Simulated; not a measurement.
A first try at a convergence test of the plane-wave cutoff of SrNbO3, space group Pm-3m, using the program through its Python package.

The script reads `srnbo3.vasp`:
```text
SrNbO3
1.0
   4.06968976    0.00000000    0.00000000
   0.00000000    4.06968976    0.00000000
   0.00000000    0.00000000    4.06968976
Sr Nb O
1 1 3
Direct
   0.50000000    0.50000000    0.50000000
   0.00000000    0.00000000    0.00000000
   0.00000000    0.50000000    0.00000000
   0.00000000    0.00000000    0.50000000
   0.50000000    0.00000000    0.00000000
```

`srnbo3_ecut.py`:
```python
"""Convergence of SrNbO3 with the plane-wave cutoff."""

import dft as az
from ase.io import read


def main() -> None:
    atoms = read("srnbo3.vasp", format="vasp")
    srnbo3 = az.Crystal.from_ase(atoms)

    calc = (
        srnbo3.calculation()
        .functional("pbe")
        .kpoints(mesh=(6, 6, 6))
        .occupations(az.OccupationsMethod.COLD, width=100 * az.meV)
        .spin(lock=True)
        .stress()
    )

    rows = []
    for value in [250, 325, 400, 475, 550]:
        rep = calc.basis(value).run(threads=1).report
        rows.append((value, rep["free_energy_ev"] / len(rep["lattice"]["sites"]), rep["n_iterations"], sum(rep["stress_gpa"][i][i] for i in range(3)) / 3, rep["n_pw"]))

    print(" cutoff (eV)   F/atom (eV)    iterations       P (GPa)   plane waves")
    for row in rows:
        print(f"{str(row[0]):>12s}  {row[1]:12.5f}  {row[2]:12d}  {row[3]:12.3f}  {row[4]:12d}")

    # the last row is the reference
    for row in rows[:-1]:
        shift = 1000 * (row[1] - rows[-1][1])
        print(f"{row[0]}: {shift:+.2f} meV/atom" + ("  (within 2 meV)" if abs(shift) < 2 else ""))


if __name__ == "__main__":
    main()
```

```console
$ python srnbo3_ecut.py
Traceback (most recent call last):
  File "srnbo3_ecut.py", line 36, in <module>
    main()
    ~~~~^^
  File "srnbo3_ecut.py", line 16, in main
    .spin(lock=True)
     ~~~~^^^^^^^^^^^
  ...
dft.errors.InputError: .spin(lock=True): not one of none, soft, hard  [magnetization.spin_locking.lock_magnetization]
```
(Library frames cut from the traceback.)

Find the fault and give the corrected script.

The fault: the lock takes a word, not a flag. Mended:

```diff
--- before
+++ after
@@ -15,3 +15,2 @@
         .occupations(az.OccupationsMethod.COLD, width=100 * az.meV)
-        .spin(lock=True)
         .stress()
```

With that change:

```console
$ python srnbo3_ecut.py
DeckWarning: basis.ecutwfc = 250 eV is below the records' recommended 420 eV, and the density's cutoff is lower with it unless basis.ecutrho_ratio is high enough to keep the records' density cutoff: compare with a run at a higher cutoff
DeckWarning: basis.ecutwfc = 325 eV is below the records' recommended 420 eV, and the density's cutoff is lower with it unless basis.ecutrho_ratio is high enough to keep the records' density cutoff: compare with a run at a higher cutoff
DeckWarning: basis.ecutwfc = 400 eV is below the records' recommended 420 eV, and the density's cutoff is lower with it unless basis.ecutrho_ratio is high enough to keep the records' density cutoff: compare with a run at a higher cutoff
 cutoff (eV)   F/atom (eV)    iterations       P (GPa)   plane waves
         250   -1959.99039             7        -5.738           619
         325   -1960.97533             7        -0.779           895
         400   -1961.09922             7        -1.008          1237
         475   -1961.10684             9        -0.997          1575
         550   -1961.10711             9        -0.992          1935
250: +1116.72 meV/atom
325: +131.78 meV/atom
400: +7.89 meV/atom
475: +0.27 meV/atom  (within 2 meV)
```
(Warnings from the package without file and line.)

Notes:
- The cell holds an odd number of electrons and is run without spin, so a magnetic state may lie lower.
- For a metal this k-point mesh is coarse: on a finer one energies can move by several to tens of meV an atom and pressures by half a GPa or more, differences at one mesh by less.
- Pressure is positive in compression.
- This cell is a computed structure, which may not be the phase found in nature.
- Shifts are counted from the last row, which is itself no proven limit.

(Lines on the test bed's own set-up are left out of the output.)
